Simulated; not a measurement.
**Trial inputs on PdRh**

The reference input for the program (plane-wave DFT with PAW):

```yaml
crystal:
  lattice:
    - [1.3792149729, 0.7962901359, 4.4952460509]
    - [-1.3792149729, 0.7962901359, 4.4952460509]
    - [0.0, -1.5925802718, 4.4952460509]
  atoms:
    - { symbol: Pd, position: [0.0, 0.0, 0.0] }
    - { symbol: Rh, position: [0.5, 0.5, 0.5] }
basis:
  ecutwfc: 420
kpoints:
  mp_grid: { grid: [6, 6, 6] }
hamiltonian:
  xc: pbe
scf:
  occupations: { method: gaussian, width: 0.1 }
output:
  forces: true
  stress: true
  eigenvalues: true
```

Command:

```bash
dft run input.yaml --threads 1 --pin off --max-ram 1331MiB --backend cpu --events-out ev --progress --plain --runs-dir out
```

The run converges in 7 SCF iterations on 32 irreducible k-points: pressure -2.15 GPa, no gap.

Settings here are deliberately varied, not converged. Each trial's input is given as a difference from the reference's; energies are extrapolated to zero smearing where there is one, and pressure is positive in compression. Charged cells sit in a uniform background, and their pressures hang on that convention.

**Question.** Trial 1:

```diff
 crystal:
   lattice:
-    - [1.3792149729, 0.7962901359, 4.4952460509]
-    - [-1.3792149729, 0.7962901359, 4.4952460509]
-    - [0.0, -1.5925802718, 4.4952460509]
+    - [1.5318120643, 0.8843921077, 4.992602508]
+    - [-1.5318120643, 0.8843921077, 4.992602508]
+    - [0.0, -1.7687842154, 4.992602508]
 hamiltonian:
-  xc: pbe
+  xc: rpbe
 scf:
+  max_iter: 15
+  convergence: { dr2_threshold: "1e-22 eV" }
```

What does the program give?

**Answer.** The run stops unconverged after 15 SCF iterations:

```text
Error: did not converge after 15 iterations: dr2 = 2.56e-17 (threshold 1.00e-22), under the density mixer `msr1`, which `scf.mixing.algorithm: auto` chose by the deck's other keys (type `scf.mixing.algorithm: msr1` to keep it); raise `scf.max_iter`, which need not help a stalled SCF …
```

Next try, with these keys changed back:

```diff
 scf:
-  max_iter: 15
-  convergence: { dr2_threshold: "1e-22 eV" }
+  max_iter: 64
```

The run converges in 7 SCF iterations on 32 irreducible k-points: pressure -24.57 GPa, no gap.

**Question.** Trial 2 (one atom moved):

```diff
 crystal:
   atoms:
-    - { symbol: Pd, position: [0.0, 0.0, 0.0] }
+    - { symbol: Pd, position: [0.041860789, 0.041860789, -0.0837215779] }
 kpoints:
-  mp_grid: { grid: [6, 6, 6] }
+  mp_grid: { kspacing: 0.43 }
 scf:
+  lower_state_search: "off"
```

What happens?

**Answer.** The run converges in 6 SCF iterations on 100 irreducible k-points: energy 13.9 meV per atom below the reference, pressure -1.43 GPa, largest force 0.549 eV/Å, no gap.

**Question.** Trial 3:

```diff
 basis:
-  ecutwfc: 420
+  ecutwfc: "10 Ha"
 scf:
-  occupations: { method: gaussian, width: 0.1 }
+  occupations: { method: gaussian }
+  mixing: { ndim: 20, globalisation: backtrack }
+  convergence: { dr2_threshold: "1e-4 eV" }
+  max_iter: 65
```

What happens?

**Answer.** The run converges in 5 SCF iterations on 32 irreducible k-points: energy 632 meV per atom above the reference, pressure -0.66 GPa, no gap. It warns that the cutoff lies under the recommended one, 420 eV for these potentials; that the SCF threshold is loose for the forces; that not every printed level is settled; that the SCF threshold is loose for the stress.

**Question.** Trial 4:

```diff
 kpoints:
-  mp_grid: { grid: [6, 6, 6] }
+  mp_grid: { kspacing: 1.2 }
```

How does this run end?

**Answer.** The run converges in 8 SCF iterations on 6 irreducible k-points: energy 485 meV per atom above the reference, pressure 4.66 GPa, no gap.

**Question.** Trial 5:

```diff
 basis:
-  ecutwfc: 420
+  ecutwfc: 400
 kpoints:
-  mp_grid: { grid: [6, 6, 6] }
+  mp_grid: { grid: [3, 4, 5], shift: [0.5, 0.5, 0] }
 hamiltonian:
-  xc: pbe
+  xc: pbesol
 scf:
+  mixing: { ndim: 3, preconditioner: kerker }
+  max_iter: 62
```

What does the program give?

**Answer.** The run converges in 8 SCF iterations on 30 irreducible k-points: pressure -12.14 GPa, no gap. It warns that the cutoff lies under the recommended one, 420 eV for these potentials; that the mesh lowers the symmetry.

**Question.** Trial 6 (strained):

```diff
 crystal:
   lattice:
-    - [1.3792149729, 0.7962901359, 4.4952460509]
-    - [-1.3792149729, 0.7962901359, 4.4952460509]
-    - [0.0, -1.5925802718, 4.4952460509]
+    - [1.3905054598, 0.818560339, 4.4826444053]
+    - [-1.363195055, 0.8557300561, 4.4676808644]
+    - [0.0458451217, -1.5876519914, 4.4598154647]
+total_charge: 2
 basis:
+  precision: f64
 kpoints:
-  mp_grid: { grid: [6, 6, 6] }
+  mp_grid: { grid: [4, 1, 5] }
 scf:
-  occupations: { method: gaussian, width: 0.1 }
+  occupations: { method: gaussian, width: 2.9 }
+  max_iter: 61
```

How does this run end?

**Answer.** The run converges in 8 SCF iterations on 11 irreducible k-points: pressure 21.35 GPa (with the neutralising background of the charged cell), no gap.

**Question.** Trial 7:

```diff
+total_charge: 2
 scf:
-  occupations: { method: gaussian, width: 0.1 }
+  occupations: { method: methfessel_paxton, width: 0.021 }
+  mixing: { preconditioner: local_kerker }
+  initial_density: { chi_scale: 0, normalization: atom }
+  max_iter: 30
+  convergence: { dr2_threshold: "1e-11 eV" }
```

What does the program give?

**Answer.** The run converges in 15 SCF iterations on 32 irreducible k-points: pressure -7.96 GPa (with the neutralising background of the charged cell), no gap.

**Question.** Trial 8 (atoms moved):

```diff
 crystal:
   atoms:
-    - { symbol: Pd, position: [0.0, 0.0, 0.0] }
-    - { symbol: Rh, position: [0.5, 0.5, 0.5] }
+    - { symbol: Pd, position: [-0.0009833742, 0.0182913556, -0.0202021308] }
+    - { symbol: Rh, position: [0.4957589876, 0.5016006352, 0.5062010547] }
 basis:
+  ecutrho_ratio: 1
 kpoints:
-  mp_grid: { grid: [6, 6, 6] }
+  mp_grid: { grid: [5, 1, 4], shift: [0.5, 0.5, 0] }
 scf:
-  occupations: { method: gaussian, width: 0.1 }
+  occupations: { method: cold, width: 0.091 }
+  convergence: { dr2_threshold: "1e-4 eV" }
+  max_iter: 82
```

How does this run end?

**Answer.** The run converges in 5 SCF iterations on 11 irreducible k-points: energy 155 meV per atom above the reference, pressure 10.65 GPa, largest force 0.180 eV/Å, no gap. It warns that the density cutoff lies under the recommended one; that the SCF threshold is loose for the forces; that the SCF threshold is loose for the stress.

Run times: 10 timed runs behind this (inputs of 2 atoms; 1 unconverged or failed) lasted 1.4 to 8.2 s of wall time each (median 2.6 s), on one thread (processor not recorded). Of these: PBE single point (7 runs), 1.4 to 8.2 s each; PBEsol single point, 2.5 s; RPBE single point, 3.3 s. This isn't a like-for-like benchmark. The program was a development build.
